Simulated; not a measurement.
A 4-atom cell of CuRhO₂ (R-3m) from a materials database, relaxed with r2SCAN. The symmetry is R-3m (No. 166, trigonal); conventional cell a = 3.085 Å, c = 17.023 Å, 11.70 Å³ an atom. Around Cu lie 2 O at 1.83 Å; around Rh lie 6 O at 2.05 Å; around O lie 1 Cu at 1.83 Å and 3 Rh at 2.05 Å.

The axes x, y and z are those of this cell:
```
Cu Rh O
1.0
     1.54275    0.89071    5.67430
    -1.54275    0.89071    5.67430
     0.00000   -1.78141    5.67430
Cu Rh O
1 1 2
Direct
  0.00000 0.00000 0.00000
  0.50000 0.50000 0.50000
  0.89276 0.89276 0.89276
  0.10724 0.10724 0.10724
```

Unstrained: With PBE the valence top lies at k = (-0.005, 0.359, -0.365) and the conduction bottom at k = (0.096, 0.422, 0.422), 0.688 eV higher; the smallest vertical gap, at k = (0.096, 0.422, 0.422), is 1.043 eV. With r2SCAN the valence top lies at k = (-0.005, 0.359, -0.365) and the conduction bottom at k = (0.096, 0.422, 0.422), 0.994 eV higher; the smallest vertical gap, at k = (0.100, 0.400, 0.400), is 1.477 eV. The HSE06 gap is indirect, 2.252 eV (k = (-0.005, 0.359, -0.365) to k = (0.096, 0.422, 0.422)), below the direct gap of 3.002 eV at k = (0.100, 0.400, 0.400). Meshes: PBE 10×10×10, r2SCAN 10×10×10, HSE06 6×6×6. Strains are changes of length per length. After each strain the atoms were relaxed again with r2SCAN in this cell and within any symmetry left, so distortions that break it or need a larger cell weren't tested; points keep the names that they have in the unstrained zone. Calculated for a static, non-magnetic cell.

Q: Estimate what isotropic +0.42 % on every length does to the gap.

A: PBE: the gap goes from 0.688 to 0.669 eV (-0.019 eV). r2SCAN: the gap goes from 0.994 to 0.976 eV (-0.018 eV). HSE06: the gap goes from 2.252 to 2.235 eV (-0.018 eV). The r2SCAN energy rises by 1.1 meV an atom.

Q: Estimate what uniaxial -4.86 % along z, other directions held does to the gap.

A: PBE: the gap goes from 0.688 to 0.781 eV (+0.093 eV). r2SCAN: the gap goes from 0.994 to 1.072 eV (+0.078 eV). HSE06: the gap goes from 2.252 to 2.319 eV (+0.066 eV). The r2SCAN energy rises by 40.1 meV an atom.

Q: Apply isotropic -0.52 % on every length. How far does the gap move, against the unstrained cell?

A: PBE: the gap goes from 0.688 to 0.712 eV (+0.024 eV). r2SCAN: the gap goes from 0.994 to 1.018 eV (+0.024 eV). HSE06: the gap goes from 2.252 to 2.275 eV (+0.023 eV). The r2SCAN energy rises by 1.8 meV an atom.

Q: Apply uniaxial -2.08 % along x, other directions held. How far does the gap move, against the unstrained cell?

A: PBE: the gap goes from 0.688 to 0.674 eV (-0.014 eV); the edges go from (-0.005, 0.359, -0.365) → (0.096, 0.422, 0.422) to (0.042, 0.406, -0.323) → (0.424, 0.424, 0.096). r2SCAN: the gap goes from 0.994 to 0.982 eV (-0.012 eV); the edges go from (-0.005, 0.359, -0.365) → (0.096, 0.422, 0.422) to (0.042, 0.406, -0.323) → (0.424, 0.424, 0.096). HSE06: the gap goes from 2.252 to 2.243 eV (-0.009 eV); the edges go from (-0.005, 0.359, -0.365) → (0.096, 0.422, 0.422) to (0.042, 0.406, -0.323) → (0.424, 0.424, 0.096). The r2SCAN energy rises by 3.8 meV an atom.

Spin-orbit coupling is left out.

Where an edge lies off the special points, it is a point of the mesh or the k point where a search put PBE's edge or least direct gap, reused for the other functionals, whose own edges may lie a little apart.

Coordinates of k points refer to the reciprocal vectors of the primitive cell of the runs.

Wall times with 4 atoms in the input: PBE single point (5 runs), 2.1 to 5.4 s each; r2SCAN single point (5 runs), 5.1 to 15 s each; HSE06 single point (5 runs), 74 to 93 s each. They ran on 4 threads of Arm Neoverse V2. Launch command: `dft run input.yaml --threads 4 --pin off --max-ram 4608MiB --backend cpu --events-out ev --progress --plain --runs-dir out`. This isn't a like-for-like benchmark. The hosts were shared with other jobs. The program was a development build.
